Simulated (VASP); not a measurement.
Runs of VASP 6.6.1 on Na2PdC2. All rows change the cell; the cell of one of them follows. The structure is trigonal, space group P-3m1 (No. 164). Conventional cell: a = 4.286 Å, b = 4.286 Å, c = 5.415 Å, α = 90.00°, β = 90.00°, γ = 120.00°. Na (site symmetry 3m) has 3 C at 2.53 Å and 3 Pd at 2.90 Å as nearest neighbours. Around Pd (site symmetry -3m) lie 2 C at 2.06 Å. C (site symmetry 3m) is surrounded by 1 C at 1.30 Å. The cell comes from a database or a generator and needn't be the stable form of this composition.

```csv
cell,further INCAR settings,gap on the mesh (eV),pressure (GPa),largest force (eV/Å)
"strain -0.050 along x and y, +0.025 along z, atoms carried along",ALGO = Fast; EDIFF = 1e-06; NBANDS = 24,(c),(d),1.81
"strain +0.050 along x and y, -0.050 along z, atoms carried along",ALGO = Fast; EDIFF = 1e-07; NBANDS = 24,0.81,6.1,4.49
"strain -0.050 along x and y, +0.000 along z, atoms carried along",ALGO = Fast; EDIFF = 1e-06; NBANDS = 24,0.90,2.9,(b)
"strain +0.000 along x and y, +0.050 along z, atoms carried along",ALGO = Fast; EDIFF = 1e-06; NBANDS = 24,1.04,(a),2.85
```

Alike in all rows: task single point; level PBE; potentials or basis VASP PAW PBE potentials, release 64 (Na_pv, Pd, C); no spin polarisation; k mesh 9 × 9 × 6; cutoff (eV) 520; smearing gaussian 0.05 eV.

**Question.** Estimate the missing entries.

**Answer.** (a) -6.4; (b) 0.22; (c) 0.89; (d) -1.0.


A k mesh can miss the band edges, and the runs leave out spin-orbit coupling on Pd.

Timing: 4 timed runs behind this (PBE single point; inputs of 5 atoms) took 49 to 81 s of wall time each, on one MPI rank of Intel Xeon 6975P-C (Granite Rapids). Launch command: `mpirun -np 1 vasp_std > vasp.out`. The hosts were shared with other jobs, which can slow a run.
